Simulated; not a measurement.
## PbS: the effect of functional

Crystal: PbS.

```
Pb S
1.0
     2.07995   -5.99130    0.00000
     2.07995    5.99130    0.00000
     0.00000    0.00000    4.27932
Pb S
2 2
Cartesian
  2.0800 4.4268 1.0698
  2.0800 -4.4268 3.2095
  2.0800 1.7399 1.0698
  2.0800 -1.7399 3.2095
```

Measurements of this composition are mostly on another form, of space group No. 225.

Alike in all runs:

- Program: an electronic-structure code
- Task: band structure
- Potentials or basis: all-electron LAPW, scalar-relativistic
- Cutoff: 202 eV (chosen from the basis error)
- Basis error allowed: 0.002 eV/atom
- k mesh: 7 × 7 × 6
- Occupations: fermi-dirac, width 0.05 eV
- Spin: no spin polarisation

```tsv
functional	gap on the mesh (eV)	pressure (GPa)	largest force (eV/Å)
PBEsol	?	?	?
LDA	1.11	-3.5	0.11
r2SCAN	1.53	0.0	0.04
```

Task: What does the run with functional PBEsol give?

Result: gap on the mesh 1.16 eV; pressure -1.9 GPa; largest force 0.03 eV/Å.

Caveats: spin-orbit coupling is left out, which as a rule narrows the gap of such compounds by several tenths of an eV.

Wall time of the runs with 4 atoms in the input: PBEsol band structure, 30 s; LDA band structure, 31 s; r2SCAN band structure, 39 s. They ran on 2 threads of AMD EPYC 7R13 (Zen 3). The times give a sense of scale, and aren't a controlled comparison. The hosts were shared, so the times are rough. The program was a development build.
